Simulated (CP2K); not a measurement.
Runs of CP2K 2026.2 on Si. Symmetry: I4/mmm, No. 139, tetragonal system. The conventional cell has a = 3.254 Å, b = 3.254 Å, c = 2.641 Å, α = 90.00°, β = 90.00°, γ = 90.00°. Si (site symmetry 4/mmm) has 10 Si at 2.64 to 2.65 Å as nearest neighbours. This isn't the form of Si at room conditions, which is diamond.

```tsv
task	level	potentials or basis	cell	k mesh	smearing	EPS_DEFAULT	k points reduced by the point group	NGRIDS	basis sets	potentials	gap on the mesh (eV)	pressure (GPa)
single point	LDA	GTH_POTENTIALS Si GTH-PADE-q4; TZVP-MOLOPT-PBE-GTH basis	as given	13 × 13 × 13	gaussian 0.05 eV	1.0E-10	yes	5	Si TZVP-MOLOPT-PBE-GTH-q4	Si GTH-PADE-q4 of GTH_POTENTIALS	none	-1.4
band structure	r2SCAN	POTENTIAL_UZH Si GTH-SCAN-q4; TZVP-MOLOPT-SCAN-GTH basis	as given	13 × 13 × 13	fermi-dirac 0.01 eV	1.0E-9	yes	4	Si TZVP-MOLOPT-SCAN-GTH-q4	Si GTH-SCAN-q4 of POTENTIAL_UZH	none	-0.1
relaxation of cell and atoms	LDA	GTH_POTENTIALS Si GTH-PADE-q4; TZVP-MOLOPT-PBE-GTH basis	relaxed	10 × 10 × 10	fermi-dirac 0.05 eV	1.0E-9	-	5	Si TZVP-MOLOPT-PBE-GTH-q4	Si GTH-PADE-q4 of GTH_POTENTIALS	none	0.0
band structure	SCAN	POTENTIAL_UZH Si GTH-SCAN-q4; TZVP-MOLOPT-SCAN-GTH basis	as given	13 × 13 × 13	fermi-dirac 0.1 eV	1.0E-9	yes	4	Si TZVP-MOLOPT-SCAN-GTH-q4	Si GTH-SCAN-q4 of POTENTIAL_UZH	none	(b)
band structure	LDA	GTH_POTENTIALS Si GTH-PADE-q4; TZVP-MOLOPT-PBE-GTH basis	as given	13 × 13 × 13	fermi-dirac 0.1 eV	1.0E-10	yes	4	Si TZVP-MOLOPT-PBE-GTH-q4	Si GTH-PADE-q4 of GTH_POTENTIALS	none	(a)
band structure	TASK	POTENTIAL_UZH Si GTH-SCAN-q4; TZVP-MOLOPT-SCAN-GTH basis	as given	13 × 13 × 13	fermi-dirac 0.05 eV	1.0E-9	yes	5	Si TZVP-MOLOPT-SCAN-GTH-q4	Si GTH-SCAN-q4 of POTENTIAL_UZH	none	3.4
```

Alike in all rows: no spin polarisation.

Q: Fill in the values left out.

A: (a) -1.2; (b) 2.5.

Caveats: the basis of atomic orbitals isn't converged, which shifts pressures, moduli and gaps; the potentials were made for another functional, which shifts forces and pressure (some runs).

A k mesh can miss the band edges.

A gap of «none» marks a metal or a gap under the smearing width.

Not every run made on this cell is shown here.

Wall time of the runs: r2SCAN band structure, 65 s; TASK band structure, 66 s; LDA band structure, 66 s; SCAN band structure, 70 s; LDA single point, 94 s; LDA cell relaxation, 4.7 min. They ran on one thread of various AMD EPYC, Arm Neoverse and Intel Xeon processors. Launch command of the longest: `OMP_NUM_THREADS=1 cp2k.psmp -i si_vcrelax.inp -o si_vcrelax.out`. The times give a sense of scale, and aren't a controlled comparison. The hosts were shared with other jobs.
